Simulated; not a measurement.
# CdAg: a fit and a missing row

CdAg, Pm-3m, a = 3.310 Å. The structure is a COD entry; whether it is the stable form wasn't checked. The program: PBEsol, PAW, 420 eV, Γ-centred 12×12×12 mesh on 2 atoms, Gaussian smearing 0.10 eV; no spin polarisation. Symmetry fixes shape and atoms, so the cell is only scaled; pressure is positive in compression.

| V (Å³/atom) | P (GPa) |
| --- | --- |
| 17.040 | 7.10 |
| 17.584 | 3.21 |
| 18.128 | 0.01 |
| 18.672 | -2.61 |
| 19.216 | ? |

**Question.** Take V0 = 18.128 Å³/atom, count pressures from its P0 = 0.01 GPa, fit the third-order Birch–Murnaghan form to the other rows, and predict the missing pressure.

**Answer.** With the Eulerian strain f = ½[(V0/V)^(2/3) − 1] and y = (P − P0)/[3f(1 + 2f)^(5/2)], the form is the line y = B0 + 1.5 B0 (B0′ − 4) f. Rows (f, y): 0.02106, 101.2; 0.01026, 98.8; -0.00976, 94.0. Means f = 0.007187, y = 98.000; Σ(Δf)² = 0.0004891, ΣΔfΔy = 0.1146; the slope is their ratio. y = 96.32 + 234.4 f GPa, so B0 = 96.3 GPa and B0′ = 4 + 2 × (234.4)/(3 × 96.32) = 5.62. At V = 19.216, f = -0.01906, y = 91.85 and P = -4.76 GPa. The run gave -4.76 GPa, the same to the digits shown. The form still works here, 33 % of the fitted range beyond its end.

Wall time of the runs with 2 atoms in the input, where recorded: PBEsol single point (7 runs), 3.2 to 5 s each on one thread of Arm Neoverse V1; PBEsol cell relaxation, 16 s on one thread of Arm Neoverse V2. This isn't a like-for-like benchmark. The hosts were shared, and the program was a development build.
